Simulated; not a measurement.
# One structure, 3 elements: NiSb, SbPd, SbPt

Plane-wave DFT with scalar-relativistic PAW potentials, cutoff 500 eV, Γ-centred meshes chosen by cell and gap, Gaussian smearing with energies taken to zero width. Every cell was relaxed (cell and atoms) in a run of its own, within the symmetry of its start. Functional: r2SCAN.

All members share space group Pm-3m and the same sites; only the element on one set of sites changes (Ni, Pd, Pt). Members needn't be the stable form of their composition. Energies over the elements, where given, are against the elements' standard states in the same functional (H₂, N₂, O₂ and halogens uncorrected, Hg as a solid). The first member:

Space group Pm-3m (No. 221). a = 3.234 Å, b = 3.234 Å, c = 3.234 Å, α = 90.00°, β = 90.00°, γ = 90.00°
| atom | site | symmetry | x | y | z |
| --- | --- | --- | --- | --- | --- |
| Sb | 1a | m-3m | 0.0000 | 0.0000 | 0.0000 |
| Ni | 1b | m-3m | 0.5000 | 0.5000 | 0.5000 |

Q: How do size, gap and binding change down the group?

A:
```csv
compound,V (Å³/atom),a (Å),energy over elements (eV/atom)
NiSb,16.91,3.234,0.252
SbPd,19.46,3.389,-0.180
SbPt,19.61,3.398,0.016
```

Over the series the volume grows at each step down the group; all are metallic on the mesh; binding against the elements is strongest for Pd. Pt is hardly larger than Pd here (19.61 against 19.46 Å³/atom), as one expects from the lanthanide contraction and relativistic shrinking of 6s.

Spin-orbit coupling is left out, which matters for the bands of heavy elements. Spin polarisation was left out, and a magnetic state may lie lower.

Time and hardware: 7 timed runs behind this took 7.5 s to 2.4 min of wall time each (median 40 s), on one thread of Arm Neoverse V1 or Intel Xeon Platinum 8259CL (Skylake/Cascade Lake), where recorded. Launch command of the longest: `dft run input.yaml --threads 1 --pin off --max-ram 2560MiB --backend cpu --events-out ev --progress --plain --runs-dir out`. Some hosts were shared with other jobs. The program was a development build.
